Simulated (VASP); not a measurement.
Crystal: TaP.

```xyz
4
Lattice="-1.6625 1.6625 5.7007 1.6625 -1.6625 5.7007 1.6625 1.6625 -5.7007" Properties=species:S:1:pos:R:3 pbc="T T T"
Ta    0.0000    0.0000    8.5463
Ta    1.6625    0.0000    5.6960
P     0.0000    0.0000    1.8974
P     0.0000    1.6625    4.7477
```

The cell is a database's computed one.

| Item | Value |
| --- | --- |
| Program | VASP 6.6.1 |
| Task | relaxation of cell and atoms |
| Functional | PW91 |
| Potentials or basis | VASP PAW PBE potentials, release 64 (Ta_pv, P) |
| Cutoff | 600 eV |
| k mesh | 11 × 11 × 11 |
| Occupations | fermi-dirac, width 0.05 eV |
| Spin | no spin polarisation |

At the start: pressure 3.0 GPa; volume 15.76 Å³/atom.

Question: How do energy, volume and symmetry change on relaxing?

Answer: Over 8 steps the energy falls by 2.0 meV/atom and the volume is 15.98 Å³/atom (+1.4 %); space group I4_1md (No. 109, to 0.05 Å).

Step by step:
```
step  energy change (eV)  largest force (eV/Å)  pressure (GPa)  volume (Å³)
   1              0.0000                0.0132            2.97        63.02
   2              0.0240                0.0003           -5.46        65.73
   3             -0.0082                0.0092           -0.03        63.91
   4             -0.0082                0.0093            0.03        63.90
   5             -0.0082                0.0008            0.03        63.89
   6             -0.0082                0.0028            0.04        63.89
   7             -0.0082                0.0012           -0.05        63.92
   8             -0.0082                0.0018           -0.03        63.91
```

Final structure:
```cif
data_structure
_symmetry_space_group_name_H-M 'P 1'
_symmetry_Int_Tables_number 1
_cell_length_a 6.1902
_cell_length_b 6.1902
_cell_length_c 6.1902
_cell_angle_alpha 148.676
_cell_angle_beta 148.676
_cell_angle_gamma 44.888
_cell_volume 63.91
loop_
_atom_site_label
_atom_site_type_symbol
_atom_site_fract_x
_atom_site_fract_y
_atom_site_fract_z
_atom_site_occupancy
Ta1 Ta 0.74952 0.74952 0.00000 1
Ta2 Ta 0.49952 0.99952 0.50000 1
P1 P 0.16649 0.16649 0.00000 1
P2 P 0.91649 0.41649 0.50000 1
```

Caveat: the PAW data sets were made with another functional, which shifts forces and pressure a little.

The PW91 cell relaxation behind this (4 atoms in its input) took 19 min (wall time) on one MPI rank of Intel Xeon Platinum 8488C (Sapphire Rapids). Command: `mpirun -np 1 vasp_std > vasp.out`. The host was shared, so the time is rough.
